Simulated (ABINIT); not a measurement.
A run of ABINIT 10.8.3 (patched build) is set up as follows.

File run.abi:

```
# Pseudopotentials
pp_dirpath "./"
pseudos "41_Nb_13_1.5_1.7_pbe_n_v1.0.psp8, 52_Te_16_2.3_2.3_pbe_n_v1.0.psp8"

# Structure
acell 3*1.0 Angstrom
rprim
     0.0000000000     0.0000000000     3.6942110000
     3.7029743900     0.0000000000     0.0000000000
     0.0000000000     6.4137397800     0.0000000000
ntypat 2
znucl 41 52
natom 4
typat 1 1 2 2
xred
     0.5116186000     0.9722192300     0.0078119200
     0.4883814000     0.5277807700     0.4921880800
     0.0294263600     0.4865032900     0.1743131900
     0.9705736400     0.0134967200     0.6590201400
chkprim 0
chksymtnons 0
tolsym 1.0e-6

# Plane-wave basis
ecut 26.0

# k points
kptopt 1
ngkpt 5 5 3
nshiftk 1
shiftk 0.0 0.0 0.0

# Exchange and correlation
ixc 11

# Bands and occupations
nband 35
occopt 3
tsmear 0.05 eV

# SCF cycle
nstep 100
tolvrs 1.0e-10

# Output
iomode 3
prtwf 0
prteig 0
prtebands 0
enunit 2
prtden 1
prtvha 1
prtvclmb 1
prtpot 1
prtelf 1
```

Potentials or basis: SPMS NC PBE v1.0.

Launch:

```bash
$ abinit run.abi > log 2>&1
```

(1) Predict the pressure.

(2) Predict the largest force.

(3) Predict the band gap on the k mesh.

Answers

(1) 0.6 GPa.

(2) 1.560 eV/Å.

(3) none (metal or under the smearing width).

Caveat: forces of over 1 eV/Å show positions far from the minimum, so gaps and moduli don't describe the material at rest.

Cost: the PBE single point behind this (4 atoms in its input) took 2.1 min of wall time on one thread of AMD EPYC 9R45 (Zen 5). The host was shared, so the time is rough.
